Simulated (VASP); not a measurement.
The system is BaO2.

```
Ba O
1.0
    -1.90080    1.90080    3.38930
     1.90080   -1.90080    3.38930
     1.90080    1.90080   -3.38930
Ba O
1 2
Cartesian
  0.0000 0.0000 0.0000
  0.0000 0.0000 4.1302
  0.0000 0.0000 2.6484
```

* Program: VASP 6.6.1
* Task: relaxation of cell and atoms
* Functional: vdW-DF
* Potentials or basis: VASP PAW PBE potentials, release 64 (Ba_sv, O)
* Cutoff: 600 eV
* k mesh: 10 × 10 × 10
* Occupations: fermi-dirac, width 0.05 eV
* Spin: no spin polarisation

At the start: pressure 9.2 GPa; volume 16.33 Å³/atom.

Q: Where does the relaxation end?

A: Over 11 steps the energy falls by 47.5 meV/atom and the volume is 18.11 Å³/atom (+10.9 %); space group I4/mmm (No. 139, to 0.05 Å).

The path:
```csv
step,energy change (eV),largest force (eV/Å),pressure (GPa),volume (Å³)
1,0.0000,0.9074,9.20,48.98
2,-0.0129,1.7782,-3.65,55.92
3,-0.1106,0.7637,1.69,52.29
4,-0.1397,0.0195,-0.42,54.62
5,-0.1403,0.0823,-0.20,54.33
6,-0.1417,0.0041,0.08,54.20
7,-0.1420,0.0776,0.32,54.08
8,-0.1425,0.0384,0.10,54.19
9,-0.1425,0.0226,0.14,54.17
10,-0.1426,0.0113,0.06,54.26
11,-0.1426,0.0020,-0.02,54.34
```

Final structure:
```
Ba O
1.0
    -1.95366    1.95366    3.55909
     1.95366   -1.95366    3.55909
     1.95366    1.95366   -3.55909
Ba O
1 2
Cartesian
  0.0000 0.0000 0.0000
  0.0000 0.0000 4.3291
  0.0000 0.0000 2.7890
```

Caveat: the PAW data sets were made with another functional, which shifts forces and pressure a little; the volume moved by +11 % from the deposited cell, more than functionals usually miss.

Timing: the vdW-DF cell relaxation behind this (3 atoms in its input) needed 9.4 min of wall time on one MPI rank of Intel Xeon 6975P-C (Granite Rapids). Launch command: `mpirun -np 1 vasp_std > vasp.out`. The host was shared with other jobs, which can slow a run.
